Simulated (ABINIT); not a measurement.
Runs of ABINIT 10.8.3 (patched build) on MnSe. It takes space group Fm-3m (No. 225, cubic). The conventional cell has a = 5.469 Å, b = 5.469 Å, c = 5.469 Å, α = 90.00°, β = 90.00°, γ = 90.00°. Se (site symmetry m-3m) is surrounded by 6 Mn at 2.73 Å. Around Mn (site symmetry m-3m) lie 6 Se at 2.73 Å. The cell is a database's computed one.

```tsv
task	level	potentials or basis	k mesh	cutoff (eV)	fine-grid cutoff	mesh quality	gap on the mesh (eV)	pressure (GPa)	moment (μB)
single point	PBEsol	JTH PAW PBE v2.0	5 × 5 × 5	707	1306.15 eV	coarse	none	(c)	4.58
band structure	LDA-PZ	JTH PAW LDA v2.0	8 × 8 × 8	463	925.187 eV	not flagged	none	-	4.62
single point	PBE	JTH PAW PBE v2.0	5 × 5 × 5	707	1306.15 eV	coarse	none	-3.2	(a)
band structure	LDA	JTH PAW LDA v2.0	8 × 8 × 8	463	925.187 eV	not flagged	none	-	4.65
band structure	PBE	JTH PAW PBE v2.0	8 × 8 × 8	707	1306.15 eV	not flagged	none	-2.4	4.71
single point	LDA	JTH PAW LDA v2.0	3 × 3 × 3	463	925.187 eV	coarse	none	-	4.44
single point	LDA	JTH PAW LDA v2.0	5 × 5 × 5	463	925.187 eV	coarse	none	-	4.54
single point	PBE	JTH PAW PBE v2.0	6 × 6 × 6	707	1306.15 eV	not flagged	none	(b)	(d)
```

Alike in all rows: spin collinear, ferromagnetic start; cell as given; smearing fermi-dirac 0.05 eV.

Question: Estimate the missing entries.

Answer: (a) 4.60; (b) -2.8; (c) -7.0; (d) 4.66.

Caveats: some runs use coarse meshes; a cell with one magnetic atom can't hold antiferromagnetic order, which such compounds often take; semilocal functionals often make such compounds metallic where correlation or magnetic order opens a gap, which also shifts bond lengths; the PAW data sets were made with another functional, which shifts forces and pressure a little (some runs).

A k mesh can miss the band edges, and the runs leave out spin-orbit coupling on Se.

A gap of «none» marks a metal or a gap under the smearing width.

Wall time of the runs with 2 atoms in the input: LDA single point (2 runs), 8.2 to 18 s each; PBE single point (2 runs), 36 to 57 s each; PBEsol single point, 58 s; LDA-PZ band structure, 1.8 min; LDA band structure, 2 min; PBE band structure, 3.7 min. They ran on one thread of Arm Neoverse V1. Launch command: `abinit run.abi > log 2>&1`. Each time covers all that its run computed. The hosts were shared with other jobs.
